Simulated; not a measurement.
## PbS with Li replacing Pb: gradients before and after relaxing the atoms

Start: a supercell of PbS (space group Pnma) built from a Materials Project structure (computed, not necessarily an observed phase), with all atoms left at the host's positions.

Space group Pm (No. 6); a = 8.5500, b = 8.4499, c = 12.0278 Å.

```csv
site,Wyckoff,site symmetry,x,y,z
Li,1b,m,0.0825,0.5000,0.8713
Pb2,1b,m,0.5825,0.5000,0.8713
Pb3,1a,m,0.0825,0.0000,0.8713
Pb4,1a,m,0.5825,0.0000,0.8713
Pb5,1b,m,0.1675,0.5000,0.3713
Pb6,1b,m,0.6675,0.5000,0.3713
Pb7,1a,m,0.1675,0.0000,0.3713
Pb8,1a,m,0.6675,0.0000,0.3713
Pb9,2c,1,0.4175,0.2500,0.1287
Pb10,2c,1,0.9175,0.2500,0.1287
Pb13,2c,1,0.3325,0.2500,0.6287
Pb14,2c,1,0.8325,0.2500,0.6287
S17,1b,m,0.0540,0.5000,0.6436
S18,1b,m,0.5540,0.5000,0.6436
S19,1a,m,0.0540,0.0000,0.6436
S20,1a,m,0.5540,0.0000,0.6436
S21,1b,m,0.1960,0.5000,0.1436
S22,1b,m,0.6960,0.5000,0.1436
S23,1a,m,0.1960,0.0000,0.1436
S24,1a,m,0.6960,0.0000,0.1436
S25,2c,1,0.4460,0.2500,0.3564
S26,2c,1,0.9460,0.2500,0.3564
S29,2c,1,0.3040,0.2500,0.8564
S30,2c,1,0.8040,0.2500,0.8564
```

One atom of each set is listed; the run and its k-mesh use a cell of 32 atoms with edges of 12.03, 8.45, 8.55 Å.

Computed with an electronic-structure code: DFT, PBE, plane waves and PAW, scalar-relativistic, 420 eV cutoff, Γ-centred 2×2×2 k-points, Fermi–Dirac smearing 0.01 eV, cell charge -1.

The largest force at the start is 0.64 eV/Å. Relaxing the ions at fixed cell moves them by 0.934 Å at most (atom 1, Li) and 0.542 Å rms.

| site | moved (Å) | first shell before | first shell after | V_zz before (10²¹ V/m²) | η before |
| --- | --- | --- | --- | --- | --- |
| Li | 0.934 | 6 S at 2.75–3.42 Å | 3 S at 2.52–2.54 Å | 0.048 | 0.06 |
| Pb2 | 0.426 | 6 S at 2.75–3.42 Å | 6 S at 2.93–3.09 Å | -7.54 | 0.83 |
| Pb3 | 0.437 | 6 S at 2.75–3.42 Å | 6 S at 2.93–3.10 Å | -8.29 | 0.49 |
| Pb4 | 0.421 | 6 S at 2.75–3.42 Å | 6 S at 2.87–3.22 Å | -6.33 | 0.62 |
| Pb5 | 0.311 | 6 S at 2.75–3.42 Å | 6 S at 2.87–3.21 Å | -12.76 | 0.11 |
| Pb6 | 0.306 | 6 S at 2.75–3.42 Å | 6 S at 2.90–3.11 Å | -10.67 | 0.20 |
| Pb7 | 0.302 | 6 S at 2.75–3.42 Å | 6 S at 2.90–3.12 Å | -10.97 | 0.19 |
| Pb8 | 0.308 | 6 S at 2.75–3.42 Å | 6 S at 2.90–3.11 Å | -10.74 | 0.20 |
| Pb9 | 0.342 | 6 S at 2.75–3.42 Å | 6 S at 2.92–3.10 Å | -10.63 | 0.18 |
| Pb10 | 0.299 | 6 S at 2.75–3.42 Å | 6 S at 2.90–3.13 Å | -11.16 | 0.16 |
| Pb13 | 0.416 | 6 S at 2.75–3.42 Å | 6 S at 2.90–3.13 Å | -14.61 | 0.17 |
| Pb14 | 0.464 | 6 S at 2.75–3.42 Å | 6 S at 2.86–3.17 Å | -9.47 | 0.79 |
| S17 | 0.531 | 1 Li at 2.75 Å, 5 Pb at 2.84–3.42 Å | 1 Li at 2.54 Å, 5 Pb at 2.86–3.21 Å | -5.65 | 0.20 |
| S26 | 0.727 | 6 Pb at 2.75–3.42 Å | 6 Pb at 2.90–3.14 Å | -1.81 | 0.26 |
| S29 | 0.505 | 5 Pb at 2.75–3.42 Å, 1 Li at 2.84 Å | 1 Li at 2.52 Å; also 4 Pb at 2.91–3.09 Å | -4.84 | 0.30 |
| S30 | 0.552 | 5 Pb at 2.75–3.42 Å, 1 Li at 3.19 Å | 5 Pb at 2.87–3.10 Å, 1 Li at 3.51 Å | -1.89 | 0.61 |

Task: What are V_zz and η after the relaxation?

Result: 

| site | V_zz after | η after | change of V_zz |
| --- | --- | --- | --- |
| Li | 0.15 | 0.12 | +0.10 |
| Pb2 | -3.08 | 1.00 | – |
| Pb3 | 2.75 | 0.28 | – |
| Pb4 | 5.56 | 0.39 | +11.89 |
| Pb5 | -3.39 | 0.04 | +9.37 |
| Pb6 | 3.42 | 0.03 | +14.09 |
| Pb7 | 3.29 | 0.04 | +14.26 |
| Pb8 | 1.71 | 0.07 | +12.45 |
| Pb9 | 0.80 | 0.93 | – |
| Pb10 | -2.57 | 0.66 | – |
| Pb13 | 2.17 | 0.66 | – |
| Pb14 | -3.45 | 0.18 | – |
| S17 | -4.62 | 0.03 | +1.03 |
| S26 | -0.95 | 0.21 | +0.86 |
| S29 | -4.62 | 0.20 | +0.22 |
| S30 | -2.39 | 0.54 | -0.50 |

The largest change of V_zz along a kept axis is on Pb7, from -10.97 to 3.29. In per cent, |V_zz| changes by -73 on Pb, -47 to +26 on S (all sites that start above 0.5, bar those whose gradient vanishes or changes sign or whose main axis turns by over 40°). Where |V_zz| stays above 0.1 and the axes keep their order, η moves most on Pb4, from 0.62 to 0.39. On S21, S24 (not in the table) V_xx and V_yy change places (or their axes turn by over 50°), so the two values of η hide a larger change. V_zz changes sign on Pb7 (same axis), Pb8 (same axis), Pb6 (axis turned by 10°), Pb4 (axis turned by 32°), S24 (axis turned by 20°) (not all in the table). On Pb13, Pb10, Pb9, Pb14, Pb3, Pb2, S22, S23 and 3 more sites (not all in the table) the largest principal value lies along another axis in the second run, so the two V_zz can't be compared directly. The table leaves out 8 of the 24 sites, with |V_zz| up to 2.80; their tensors move by 1.76 at most along any direction. The statements above cover all sites. The host's own positions weren't relaxed first, so part of the change far from the defect can be the host's relaxation.

The defect repeats with the cell of 32 atoms, so it feels its images: sites between two images don't show the values beside a lone defect, and zeros or small values of η there can come from the images' arrangement. Pb and S carry a gradient in the pure host already, so the values there aren't the defect's effect alone. A uniform background compensates the cell's charge.
Before: Spin–orbit coupling is left out, which by the program's warning shifts gradients at and beside heavy atoms such as Pb by some per cent, and by up to a factor of two. The neighbours have not yet relaxed around the defect (largest force 0.64 eV/Å), so a real crystal will differ.
After: The relaxation keeps the site symmetry m of the start, so the impurity can move only within its mirror plane; a start off the site could end lower. Spin–orbit coupling is left out, which by the program's warning shifts gradients at and beside heavy atoms such as Pb by some per cent, and by up to a factor of two. With these PAW files V_zz is typically within 2 to 3 % of all-electron values, but misses above 10 % occur on Li. With a gap of 0.6 eV on this mesh, small gradients can still move by 0.1 × 10²¹ V/m² or more as the k-mesh gets denser.

Time and hardware: of two timed runs behind this (inputs of 32 atoms), the shorter needed 50 s of wall time and the longer 5.1 min, on 4 threads of Arm Neoverse V1. Launch command: `dft run input.yaml --threads 4 --pin off --max-ram 8192MiB --backend cpu --events-out ev --progress --plain --runs-dir out`. The machines were shared, and the program was a development build.
